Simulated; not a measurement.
**MgTe: course of a relaxation**

Theory: DFT PBE, scalar-relativistic, plane waves, PAW. (420 eV cutoff, 6×6×4 k-mesh, Gaussian smearing of 0.02 eV, no spin polarisation)

What was changed: uniaxial strain along a, with b, c and atoms relaxed: -3.0 %.

Command:

```bash
dft run input.yaml --threads 1 --pin off --max-ram 2560MiB --backend cpu --events-out ev --progress --plain --runs-dir out
```

Input:

```yaml
crystal:
  lattice:
    - [4.1073940477, 0.0, 0.0]
    - [-2.0536970238, 3.6946246346, 0.0]
    - [0.0, 0.0, 6.9300591173]
  atoms:
    - { symbol: Mg, position: [0.0, 0.0, 0.5] }
    - { symbol: Mg, position: [0.0, 0.0, 0.0] }
    - { symbol: Te, position: [0.3325270727, 0.6653182072, 0.25] }
    - { symbol: Te, position: [0.6674729273, 0.3346817928, 0.75] }
basis:
  ecutwfc: 420
kpoints:
  mp_grid: { grid: [6, 6, 4] }
hamiltonian:
  xc: pbe
scf:
  occupations: { method: gaussian, width: 0.02 }
output:
  forces: true
  stress: true
  eigenvalues: true
  write_density: true
  write_potential: true
  elf: true
  volumetric_format: npy
relax:
  adjacent_minimum: "off"
  f_tol: 0.008
  max_steps: 40
  cell: { stress_tol: 0.015, fix: [a, angles] }
```

F is the free energy. Steps run on the plane waves of an earlier cell, but the last one, and at times one on the way, on a freshly chosen basis, so a repeated geometry can differ a little in energy. The held parts of the cell keep their stress, so P needn't end at zero.

Steps:

```
step F − F(1) (eV) largest force component (eV/Å) V (Å³/atom) P (GPa)
   1         0.0000                           0.008       26.291     0.75
   2        -0.0004                           0.017       26.354     0.64
   3        -0.0005                           0.002       26.341     0.67
   4        -0.0005                           0.002       26.341     0.67
```

Relaxed structure:

```xyz
4
Lattice="4.1074 -0.0047 0.0000 -2.0579 3.7122 0.0000 0.0000 0.0000 6.9146" Properties=species:S:1:pos:R:3 pbc="T T T"
Mg    0.0000    0.0000    3.4573
Mg    0.0000    0.0000    0.0000
Te   -0.0036    2.4654    1.7286
Te    2.0531    1.2421    5.1859
```

Symmetry: P2_1/m, No. 11, monoclinic system. The conventional cell has a = 4.107 Å, b = 6.915 Å, c = 4.236 Å, α = 90.00°, β = 118.87°, γ = 90.00°. Mg (site symmetry -1) has 6 Te at 2.96 to 3.01 Å as nearest neighbours. Around Te (site symmetry m) lie 6 Mg at 2.96 to 3.01 Å.

The run converged. Time: 20 s on 1 thread of Intel(R) Xeon(R) 6975P-C (Granite Rapids), with other jobs on the host, peak memory 0.49 GiB.